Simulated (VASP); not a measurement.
# TbSi2 (P6/mmm) in VASP: reference runs, part 2 of 2

VASP 6.6.1.

**5. Equation of state, PBE, collinear spin, ferromagnetic start, 17.36 Å³/atom (volume scaled by 0.98)**

File INCAR:

```
SYSTEM = TbSi2
PREC     = Accurate       ! precision mode
ENCUT    = 520            ! plane-wave cutoff, eV
EDIFF    = 1E-7           ! SCF threshold, eV
ISMEAR   = -1             ! smearing method
SIGMA    = 0.05           ! smearing width, eV
LREAL    = .False.        ! projectors in reciprocal space
LASPH    = .True.         ! aspherical terms in the spheres
NELM     = 100            ! most SCF steps
ALGO     = Normal         ! electronic algorithm
ISIF     = 2              ! what is computed and relaxed
LWAVE    = .False.        ! write WAVECAR
LCHARG   = .False.        ! write CHGCAR
ISPIN    = 2              ! spin polarisation
MAGMOM   = 6 0 0          ! initial moments
LORBIT   = 11             ! projections on sites
LMAXMIX  = 6              ! l up to which the mixer works
GGA      = PE             ! functional
NBANDS   = 24             ! bands
```

File KPOINTS:

```
regular mesh
0
Gamma
  8 8 7
  0 0 0
```

File POSCAR:

```
TbSi2
1.0
    3.8211804301      0.0000000000      0.0000000000
   -1.9105902150      3.3092393249      0.0000000000
    0.0000000000      0.0000000000      4.1181736582
Tb Si
1 2
Direct
    0.0000000000      0.0000000000      0.0000000000
    0.6666666667      0.3333333333      0.5000000000
    0.3333333333      0.6666666667      0.5000000000
```

Potentials or basis: VASP PAW PBE potentials, release 64 (Tb, Si).

Run with:

```console
cat potpaw_PBE.64/Tb/POTCAR potpaw_PBE.64/Si/POTCAR > POTCAR
mpirun -np 1 vasp_std > vasp.out
```

OUTCAR:

```text
SYSTEM = TbSi2
   PREC = Accurate
   ENCUT = 520
   EDIFF = 1E-7
   ISMEAR = -1
   LREAL = .False.
   LASPH = .True.
   NELM = 100
   ISIF = 2
   ISPIN = 2
   LORBIT = 11
   GGA = PE

 Found     40 irreducible k-points:

 Following reciprocal coordinates:
            Coordinates               Weight
  0.000000  0.000000  0.000000      1.000000
  0.125000 -0.000000  0.000000      6.000000
  0.250000 -0.000000  0.000000      6.000000
  0.375000 -0.000000  0.000000      6.000000
  0.500000 -0.000000  0.000000      3.000000
  0.125000  0.125000  0.000000      6.000000
   k-points           NKPTS =     40   k-points in BZ     NKDIM =     40   number of bands    NBANDS=     24
   number of dos      NEDOS =    301   number of ions     NIONS =      3
   total plane-waves  NPLWV =  25088
   dimension x,y,z NGX =    28 NGY =   28 NGZ =   32
   dimension x,y,z NGXF=    56 NGYF=   56 NGZF=   64
   ions per type =               1   2
   NGX,Y,Z   is equivalent  to a cutoff of  12.18, 12.18, 12.92 a.u.
   NGXF,Y,Z  is equivalent  to a cutoff of  24.36, 24.36, 25.84 a.u.
 SYSTEM =  TbSi2
   PREC   = accura    normal or accurate (medium, high low for compatibility)
   ISTART =      0    job   : 0-new  1-cont  2-samecut
[... 398 lines left out ...]
  --------------------------------------------------------------------------------------
  -------------------------------------------------------------------------------------
  Total        5.8812729      5.8812729      0.4270004      0.0000000      0.0000000     -0.0000000
  in kB      180.9470615    180.9470615     13.1373726      0.0000000      0.0000000     -0.0000000
  external PRESSURE =     125.0104986 kB  Pullay stress =       0.0000000 kB

 VOLUME and BASIS-vectors are now :
 -----------------------------------------------------------------------------
  energy-cutoff  :      520.00
  volume of cell :       52.08
      direct lattice vectors                 reciprocal lattice vectors
     3.821180430  0.000000000  0.000000000     0.261699236  0.151092124  0.000000000
    -1.910590215  3.309239325  0.000000000     0.000000000  0.302184249  0.000000000
     0.000000000  0.000000000  4.118173658     0.000000000  0.000000000  0.242826088

 POSITION                                       TOTAL-FORCE (eV/Angst)
 -----------------------------------------------------------------------------------
      0.00000      0.00000      0.00000        -0.000000      0.000000      0.000000
      1.91059      1.10308      2.05909         0.000000     -0.000000      0.000000
     -0.00000      2.20616      2.05909        -0.000000      0.000000      0.000000
 -----------------------------------------------------------------------------------
    total drift:                               -0.000000      0.000000      0.000000

  FREE ENERGIE OF THE ION-ELECTRON SYSTEM (eV)
  ---------------------------------------------------
  free  energy   TOTEN  =       -21.7839965639 eV

  energy  without entropy=      -21.7176229490  energy(sigma->0) =      -21.75080976

 total charge

# of ion       s       p       d       f       tot
--------------------------------------------------
    1        2.026   5.638   0.607   8.099  16.370
    2        0.745   1.027   0.000   0.000   1.772
    3        0.745   1.027   0.000   0.000   1.772
--------------------------------------------------
tot          3.516   7.691   0.607   8.099  19.914

 magnetization (x)

# of ion       s       p       d       f       tot
--------------------------------------------------
    1       -0.006  -0.059   0.032   5.685   5.652
    2       -0.010  -0.027   0.000   0.000  -0.037
    3       -0.010  -0.027   0.000   0.000  -0.037
--------------------------------------------------
tot         -0.026  -0.112   0.032   5.685   5.579
```

Run time: 3.5 min. Hardware: 1 thread of AMD EPYC 9R45 (Zen 5), shared host; peak memory 0.22 GiB.

What came out:

```
Free energy                                           : -21.7840 eV
Pressure                                              : 12.5 GPa
Band gap on the k mesh                                : none (metal or under the smearing width)
Net moment                                            : 5.52 μB per cell
Site moments                                          : Tb +5.65; Si -0.04 μB
Valence electrons inside the program's atomic spheres : Tb 16.37; Si 1.77
```

Caveat: the magnetic or orbital state may not be the lowest; spin-orbit coupling is left out, which moves the levels of the heavy elements; without U or exact exchange the f levels are misplaced, which can close gaps and shift moments and volumes.

**6. Equation of state, PBE, collinear spin, ferromagnetic start, 18.07 Å³/atom (volume scaled by 1.02)**

File INCAR:

```
SYSTEM = TbSi2
PREC = Accurate
ENCUT = 520
EDIFF = 1E-7
ISMEAR = -1
SIGMA = 0.05
LREAL = .False.
LASPH = .True.
NELM = 100
ALGO = Normal
ISIF = 2
LWAVE = .False.
LCHARG = .False.
ISPIN = 2
MAGMOM = 6 0 0
LORBIT = 11
LMAXMIX = 6
GGA = PE
NBANDS = 24
```

File KPOINTS:

```
Automatic mesh
0
Gamma
  8 8 7
  0 0 0
```

File POSCAR:

```
TbSi2
1.0
    3.8724775637      0.0000000000      0.0000000000
   -1.9362387818      3.3536639458      0.0000000000
    0.0000000000      0.0000000000      4.1734577538
Tb Si
1 2
Direct
    0.0000000000      0.0000000000      0.0000000000
    0.6666666667      0.3333333333      0.5000000000
    0.3333333333      0.6666666667      0.5000000000
```

Potentials or basis: VASP PAW PBE potentials, release 64 (Tb, Si).

Run with:

```console
cat potpaw_PBE.64/Tb/POTCAR potpaw_PBE.64/Si/POTCAR > POTCAR
mpirun -np 1 vasp_std > vasp.out
```

Run time: 4.4 min. Hardware: 1 thread of AMD EPYC 9R45 (Zen 5), shared host; peak memory 0.22 GiB.

Results (log left out):

| Property | Result |
| --- | --- |
| Free energy | -21.9151 eV |
| Pressure | 7.4 GPa |
| Band gap on the k mesh | none (metal or under the smearing width) |
| Net moment | 5.51 μB per cell |
| Site moments | Tb +5.64; Si -0.04 μB |
| Valence electrons inside the program's atomic spheres | Tb 16.35; Si 1.74 |

Caveat: the magnetic or orbital state may not be the lowest; spin-orbit coupling is left out, which moves the levels of the heavy elements; without U or exact exchange the f levels are misplaced, which can close gaps and shift moments and volumes.

**7. Equation of state, PBE, collinear spin, ferromagnetic start, 18.42 Å³/atom (volume scaled by 1.04)**

File INCAR:

```
PREC = Accurate ; ENCUT = 520
EDIFF = 1E-7 ; ISMEAR = -1
SIGMA = 0.05 ; LREAL = False
LASPH = True ; NELM = 100
ALGO = Normal ; ISIF = 2
LWAVE = False ; LCHARG = False
ISPIN = 2 ; MAGMOM = 6 0 0
LORBIT = 11 ; LMAXMIX = 6
GGA = PE ; NBANDS = 24
```

File KPOINTS:

```
regular mesh
0
Gamma
  8 8 7
```

File POSCAR:

```
TbSi2
1.0
    3.8976242265      0.0000000000      0.0000000000
   -1.9488121132      3.3754415946      0.0000000000
    0.0000000000      0.0000000000      4.2005588882
Tb Si
1 2
Direct
    0.0000000000      0.0000000000      0.0000000000
    0.6666666667      0.3333333333      0.5000000000
    0.3333333333      0.6666666667      0.5000000000
```

Run with:

```console
cat potpaw_PBE.64/Tb/POTCAR potpaw_PBE.64/Si/POTCAR > POTCAR
mpirun -np 1 vasp_std > vasp.out
```

It took 4.8 min on 1 thread of AMD EPYC 9R45 (Zen 5), shared host; peak memory 0.23 GiB.

It converged, with:

```
Free energy                                           : -21.9567 eV
Pressure                                              : 5.2 GPa
Band gap on the k mesh                                : none (metal or under the smearing width)
Net moment                                            : 5.51 μB per cell
Site moments                                          : Tb +5.63; Si -0.04 μB
Valence electrons inside the program's atomic spheres : Tb 16.34; Si 1.73
```

Caveat: the magnetic or orbital state may not be the lowest; spin-orbit coupling is left out, which moves the levels of the heavy elements; without U or exact exchange the f levels are misplaced, which can close gaps and shift moments and volumes.

**8. Equation of state, PBE, collinear spin, ferromagnetic start, 18.78 Å³/atom (volume scaled by 1.06)**

File INCAR:

```
ALGO = Normal
EDIFF = 1E-7
ENCUT = 520
GGA = PE
ISIF = 2
ISMEAR = -1
ISPIN = 2
LASPH = T
LCHARG = F
LMAXMIX = 6
LORBIT = 11
LREAL = F
LWAVE = F
MAGMOM = 6 0 0
NBANDS = 24
NELM = 120
PREC = Accurate
SIGMA = 0.05
```

File KPOINTS:

```
k-points
0
Gamma
  8 8 7
```

File POSCAR:

```
TbSi2
1.0
    3.9224505279      0.0000000000      0.0000000000
   -1.9612252639      3.3969418023      0.0000000000
    0.0000000000      0.0000000000      4.2273147618
Tb Si
1 2
Direct
    0.0000000000      0.0000000000      0.0000000000
    0.6666666667      0.3333333333      0.5000000000
    0.3333333333      0.6666666667      0.5000000000
```

Run with:

```console
cat potpaw_PBE.64/Tb/POTCAR potpaw_PBE.64/Si/POTCAR > POTCAR
mpirun -np 1 vasp_std > vasp.out
```

Wall time 6 min (1 thread of AMD EPYC 9R45 (Zen 5), shared host); peak memory 0.22 GiB.

It converged, with:

| Quantity | Value |
| --- | --- |
| Free energy | -21.9690 eV |
| Pressure | 2.9 GPa |
| Band gap on the k mesh | none (metal or under the smearing width) |
| Net moment | 5.50 μB per cell |
| Site moments | Tb +5.64; Si -0.04 μB |
| Valence electrons inside the program's atomic spheres | Tb 16.32; Si 1.71 |

Caveat: the magnetic or orbital state may not be the lowest; spin-orbit coupling is left out, which moves the levels of the heavy elements; without U or exact exchange the f levels are misplaced, which can close gaps and shift moments and volumes.

**9. Equation of state, PBE, collinear spin, ferromagnetic start**

Potentials or basis: VASP PAW PBE potentials, release 64 (Tb, Si).

This step only gathers the single runs of the series.

What came out:

* Equilibrium volume: 18.90 Å³/atom (rough: see the caveat)
* Bulk modulus at fixed shape and positions: 161 GPa (rough)

Energy against volume, from the lowest point:
```csv
volume (Å³/atom),energy (meV/atom)
16.650,130.66
17.004,92.67
17.358,61.67
17.713,36.97
18.067,17.97
18.421,4.12
18.775,0.00
```

Caveat: the fit is doubtful: noisy points or a state that changes with volume; the magnetic or orbital state may not be the lowest; the minimum lies near or beyond the end of the volumes run; the cell was scaled at fixed shape and fractional positions, which overstates the stiffness of a crystal with free parameters, most of all of layers and chains; spin-orbit coupling is left out, which moves the levels of the heavy elements; without U or exact exchange the f levels are misplaced, which can close gaps and shift moments and volumes. The state reached can hang on the start; a lower one may exist.
